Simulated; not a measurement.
The system is HfPbO3.

```
CELL_PARAMETERS angstrom
4.15548 0.00000 0.00000
0.00000 4.15548 0.00000
0.00000 0.00000 4.15548
ATOMIC_POSITIONS crystal
Pb 0.00000 0.00000 0.00000
Hf 0.50000 0.50000 0.50000
O 0.50000 0.50000 0.00000
O 0.50000 0.00000 0.50000
O 0.00000 0.50000 0.50000
```

The cell comes from a database or a generator and needn't be the stable form of this composition.

Base run:

| Property | Result |
| --- | --- |
| Program | unnamed code |
| Functional | r2SCAN |
| Potentials or basis | all-electron LAPW, scalar-relativistic |
| Cutoff | 397 eV (chosen from the basis error) |
| Basis error allowed | 0.002 eV/atom |
| k mesh | 7 × 7 × 7 |
| Occupations | fermi-dirac, width 0.05 eV |
| Spin | no spin polarisation |

Its results: band gap on the k mesh 3.17 eV, indirect (least direct gap 3.25 eV); pressure -2.9 GPa.

Problem. The run is repeated on the same cell with these changes: functional from r2SCAN to LDA. What comes out?

Solution. Band gap on the k mesh 2.59 eV, indirect (least direct gap 2.72 eV); pressure -8.7 GPa.

r2SCAN gives the wider gap, since meta-GGAs in the generalised Kohn-Sham scheme recover part of the derivative discontinuity.

Caveats: spin-orbit coupling is left out, which as a rule narrows the gap of such compounds by several tenths of an eV; the mesh misses the band edges, which the band path finds closer together.

Wall times with 5 atoms in the input: LDA band structure, 22 s; r2SCAN band structure, 25 s. They ran on 4 threads of Arm Neoverse V2. Launch command: `dft run input.yaml --threads 4 --pin off --max-ram 12288MiB --backend cpu --events-out ev --progress --plain --runs-dir out`. This isn't a like-for-like benchmark. The hosts were shared, and the program was a development build.
